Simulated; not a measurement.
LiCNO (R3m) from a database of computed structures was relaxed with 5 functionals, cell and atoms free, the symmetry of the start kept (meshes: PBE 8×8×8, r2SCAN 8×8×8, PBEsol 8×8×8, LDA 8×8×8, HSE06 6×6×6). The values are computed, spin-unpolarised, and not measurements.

The r2SCAN result:
```cif
data_structure
_symmetry_space_group_name_H-M 'R3m:H'
_symmetry_Int_Tables_number 160
_cell_length_a 3.2354
_cell_length_b 3.2354
_cell_length_c 14.2476
_cell_angle_alpha 90.000
_cell_angle_beta 90.000
_cell_angle_gamma 120.000
_cell_volume 129.16
loop_
_atom_site_label
_atom_site_type_symbol
_atom_site_symmetry_multiplicity
_atom_site_Wyckoff_symbol
_atom_site_fract_x
_atom_site_fract_y
_atom_site_fract_z
_atom_site_occupancy
Li1 Li 3 a 0.00000 0.00000 0.00658 1
C1 C 3 a 0.33333 0.66667 0.16378 1
N1 N 3 a 0.33333 0.66667 0.08074 1
O1 O 3 a 0.33333 0.66667 0.24891 1
```

The symmetry is R3m (No. 160, trigonal); conventional cell a = 3.235 Å, c = 14.248 Å, 10.76 Å³ an atom. Li is surrounded by 3 N at 2.15 Å and 3 O at 2.27 Å; C is surrounded by 1 N at 1.18 Å and 1 O at 1.21 Å; N is surrounded by 1 C at 1.18 Å and 3 Li at 2.15 Å; O is surrounded by 1 C at 1.21 Å and 3 Li at 2.27 Å.

**Question.** How does the cell change with HSE06?

**Answer.** a = 3.276 Å, c = 14.251 Å; the volume differs by +2.6 % from r2SCAN's. Around Li lie 3 N at 2.16 Å and 3 O at 2.31 Å; around C lie 1 N at 1.18 Å and 1 O at 1.21 Å; around N lie 1 C at 1.18 Å and 3 Li at 2.16 Å (further sites aren't listed).

**Question.** How does the cell change with PBE?

**Answer.** a = 3.312 Å, c = 14.377 Å; the volume differs by +5.7 % from r2SCAN's. Around Li lie 3 N at 2.17 Å and 3 O at 2.34 Å; around C lie 1 N at 1.19 Å and 1 O at 1.22 Å; around N lie 1 C at 1.19 Å and 3 Li at 2.17 Å (further sites aren't listed).

**Question.** Held at the r2SCAN cell, what mean stress do LDA and PBE find, and does its sign point to their own minimum?

**Answer.** Yes. LDA -2.55 GPa, and its relaxed volume is -7.7 % from r2SCAN's; PBE +3.81 GPa, and its relaxed volume is +5.7 % from r2SCAN's. Compression counts positive, so a positive stress asks for a larger cell.

Wall-clock times with 4 atoms in the input: LDA single point, 7.4 s; PBE band structure, 8.8 s; PBEsol relaxation, 33 s; PBE relaxation, 36 s; LDA relaxation, 46 s; r2SCAN relaxation, 62 s; HSE06 relaxation, 10 min. They ran on 2 threads of Arm Neoverse N1. Launch command: `dft run input.yaml --threads 2 --pin off --max-ram 2211MiB --backend cpu --events-out ev --progress --plain --runs-dir out`. Each time covers all that its run computed. The hosts were shared, so the times are rough. The program was a development build.
